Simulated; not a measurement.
Input and command of a calculation (plane waves; scalar-relativistic PAW potentials unless the input names others):

```yaml
crystal:
  lattice:
    - [-0.0174443657, 3.9580543603, 4.385079349]
    - [2.3445077669, -0.0102827999, 4.385079349]
    - [2.3270634012, 3.9477715605, 0.0]
  atoms:
    - { symbol: Al, position: [0.0781837653, 0.4213879171, 0.0799644363] }
    - { symbol: Al, position: [0.4213879171, 0.0781837653, 0.4204638813] }
    - { symbol: Al, position: [0.1718162347, 0.8286120829, 0.1700355637] }
    - { symbol: Al, position: [0.8286120829, 0.1718162347, 0.8295361187] }
    - { symbol: Ru, position: [0.750128783, 0.750128783, 0.749871217] }
    - { symbol: Ru, position: [0.499871217, 0.499871217, 0.500128783] }
basis:
  ecutwfc: 420
kpoints:
  mp_grid: { grid: [10, 10, 10] }
hamiltonian:
  xc: pbesol
  hubbard: { sites: [{ species: Al, l: f, u_eff: 4.0 }] }
scf:
  occupations: { method: gaussian, width: 0.01 }
  max_iter: 80
output:
  forces: true
  eigenvalues: true
  stress: true
```

```bash
dft run input.yaml --threads 1 --pin off --max-ram 2560MiB --backend cpu --events-out ev --progress --plain --runs-dir out
```

Question: What is wrong with this input?

Answer: The program refuses it, because of a U on a shell that isn't there (hamiltonian.hubbard: not typed → {"sites": [{"species": "Al", "l": "f", "u_eff": 4.0}]}). Without that key it is accepted.

Abridged log:
```
Error: inconsistent input (hamiltonian.hubbard.sites[].l, hamiltonian.hubbard.sites[].shell): the file of Al doesn't list 4f, and it can't be added: PBE doesn't bind the shell 4f of the free atom, whose level lies at +1.02 eV. Type an atom or ion with it (hamiltonian.pseudopotentials.projection_atoms), take another file or name another shell
```